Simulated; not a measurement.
Calculated coordination and ⁶Li quadrupole coupling for Li3SbS4

Cell: a Materials Project structure (computed, not necessarily an observed phase), atoms as given.

```xyz
16
Lattice="7.9603 0.0000 0.0000 0.0000 6.8495 0.0000 0.0000 0.0000 6.4136" Properties=species:S:1:pos:R:3 pbc="T T T"
Li    0.0000    1.0699    3.2291
Li    1.9507    2.2268    6.3910
Li    2.0295    4.6227    3.1842
Li    3.9801    5.7796    0.0223
Li    5.9308    4.6227    3.1842
Li    6.0096    2.2268    6.3910
Sb    0.0000    5.6602    6.3836
Sb    3.9801    1.1893    3.1768
S     0.0000    1.0168    0.7642
S     0.0000    5.6177    4.0339
S     1.9216    4.5548    0.7414
S     2.0585    2.2946    3.9482
S     3.9801    1.2317    0.8271
S     3.9801    5.8327    3.9710
S     5.9018    2.2946    3.9482
S     6.0386    4.5548    0.7414
```

Sites (sets of like atoms) are named by element and the number of their first atom in this list.

All values are calculated (DFT, r2SCAN, plane waves and PAW, scalar-relativistic, 500 eV cutoff, Γ-centred 4×4×5 k-points, Fermi–Dirac smearing 0.02 eV), not measured.

Q(⁶Li) = -0.8080 mb.

(1) Rank these Li sites by |C_Q|, smallest first.
A. Li1: 4 S at 2.44–2.50 Å
B. Li2: 4 S at 2.41–2.45 Å

Answers

(1) B (0.001 MHz, η = 0.49), A (0.001 MHz, η = 0.53).

Run time: the run behind this (16 atoms in its input) needed 2.8 min of wall time on one thread of Arm Neoverse V1. Command: `dft run input.yaml --threads 1 --pin off --max-ram 2560MiB --backend cpu --events-out ev --progress --plain --runs-dir out`. The host was shared with other jobs. The program was a development build.
